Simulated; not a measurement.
Runs of the program on InBi. The structure is tetragonal, space group P4/nmm (No. 129). The conventional cell has a = 4.959 Å, b = 4.959 Å, c = 4.840 Å, α = 90.00°, β = 90.00°, γ = 90.00°. Bi (site symmetry 4mm) has 4 In at 3.12 Å as nearest neighbours. In (site symmetry -4m2) is surrounded by 4 Bi at 3.12 Å and 4 In at 3.51 Å.

| task | level | k mesh | cutoff (eV) | points for each segment of the path | atoms under strain | gap on the mesh (eV) | pressure (GPa) | largest force (eV/Å) |
| --- | --- | --- | --- | --- | --- | --- | --- | --- |
| single point | PBE | 4 × 4 × 4 | 420 | - | - | none | 2.2 | 0.16 |
| band structure | PBEsol | 6 × 6 × 6 | 420 | 14 | - | none | -0.8 | 0.02 |
| elastic constants | r2SCAN | 5 × 5 × 5 | 500 | - | clamped | none | (b) | (a) |
| band structure | r2SCAN | 6 × 6 × 6 | 500 | 14 | - | none | 0.8 | 0.25 |
| band structure | PBE | 6 × 6 × 6 | 420 | 14 | - | none | 2.0 | 0.12 |

Alike in all rows: potentials or basis built-in PAW; no spin polarisation; cell as given; smearing fermi-dirac 0.05 eV.

Fill in the values left out.

(a) 0.15; (b) 1.0.

Caveats: spin-orbit coupling is left out, which moves the levels of the heavy elements; the PAW data sets come from PBE, with cores solved anew for the run's functional, which leaves a small shift of forces and pressure (some runs); elastic constants of metals need much finer meshes, so these are rough (some runs).

A k mesh can miss the band edges, and the runs leave out spin-orbit coupling on Bi, In.

A gap of «none» marks a metal or a gap under the smearing width.

Wall times with 4 atoms in the input: PBE single point, 1.3 s; PBEsol band structure, 6.2 s; PBE band structure, 8.1 s; r2SCAN band structure, 14 s; r2SCAN elastic-constant run, 52 s. They ran on 2 threads of Intel Xeon Platinum 8581C (Emerald Rapids). Launch command: `dft run input.yaml --threads 2 --pin off --max-ram 5120MiB --backend cpu --events-out ev --progress --plain --runs-dir out`. Each time covers all that its run computed. The hosts were shared with other jobs. The program was a development build.
